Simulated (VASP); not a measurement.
**CuO (Tenorite): equation of state with PBE**

Crystal: CuO (Tenorite).

```
Cu O
1.0
     2.34185   -1.71130    0.00000
     2.34185    1.71130    0.00000
    -0.85003    0.00000    5.05787
Cu O
2 2
Direct
  0.50000 0.00000 0.50000
  0.00000 0.50000 0.00000
  0.41840 0.58160 0.75000
  0.58160 0.41840 0.25000
```

| Property | Result |
| --- | --- |
| Program | VASP 6.6.1 |
| Task | equation of state |
| Functional | PBE |
| Potentials or basis | VASP PAW PBE potentials, release 64 (Cu, O) |
| Cutoff | 520 eV |
| k mesh | 10 × 10 × 5 |
| Occupations | fermi-dirac, width 0.05 eV |
| Spin | no spin polarisation |

* Equilibrium volume: 10.52 Å³/atom
* Bulk modulus at fixed shape and positions: 161 GPa
* Pressure derivative of the bulk modulus: 4.7

Energy against volume, from the lowest point:
```
volume (Å³/atom)  energy (meV/atom)
           9.527              57.30
           9.730              34.97
           9.932              18.66
          10.135               7.78
          10.338               1.72
          10.540               0.00
          10.743               2.17
```

All runs of the series together: 6.3 min on 1 thread of Intel(R) Xeon(R) 6975P-C (Granite Rapids) (shared host).

Caveat: the cell was scaled at fixed shape and fractional positions, which overstates the stiffness of a crystal with free parameters, most of all of layers and chains; the run has no spin polarisation.
